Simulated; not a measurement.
## ZrB: stiffness from a series of strains

```xyz
2
Lattice="0.0000 2.3250 2.3250 2.3250 0.0000 2.3250 2.3250 2.3250 0.0000" Properties=species:S:1:pos:R:3 pbc="T T T"
Zr    0.0000    0.0000    0.0000
B     2.3250    2.3250    2.3250
```

Atom numbers follow the list: Zr1, B2.

The cell comes from COD entry 9008776, which wasn't checked; take it as a given geometry.

Spin polarisation is left out, and whether a magnetic state lies lower isn't shown here.

Theory: DFT, PBEsol, all-electron LAPW, scalar-relativistic.

Sampling and basis: a Γ-centred 14×14×14 k mesh, Fermi–Dirac smearing of 0.05 eV, basis error target 0.25 meV/atom, no spin polarisation.

The strain is applied along the Cartesian axes of the cell as listed (γ is the engineering shear, twice εxy = εyz = εzx). Fractional coordinates are held (clamped ions).

σ is the change of stress from the unstrained cell, whose pressure is 29.4 GPa (positive in compression); in σ tension is positive, so slopes are stress–strain coefficients at that pressure. In a metal the k mesh adds noise.

Only quantities that a quadratic follows smoothly over the whole series are listed; rougher ones are left out.

```csv
γ,σxy (GPa)
-0.0200,-1.05
-0.0100,-0.52
0.0000,0.00
0.0200,1.18
```

(1) Fit the series and read off the stiffness at zero strain.

(2) One run, at γ = 0.0100, is withheld. Predict its row.

## Answers

(1) Least-squares fits y = p0 + p1 x + p2 x² to the rows give σxy (GPa): p1 = 55.6, p2 = 140. So C44 (clamped ions) = 56 GPa.

(2) The fits give 0.58; the run gave 0.57.

Time and hardware: 5 timed runs behind this (inputs of 2 atoms) needed 19 to 55 s of wall time each (median 51 s), on one thread of Arm Neoverse V2 or Intel Xeon Platinum 8488C (Sapphire Rapids). Launch command: `dft run input.yaml --threads 1 --pin off --max-ram 3072MiB --backend cpu --events-out ev --progress --plain --runs-dir out`. The hosts were shared, and the program was a development build.
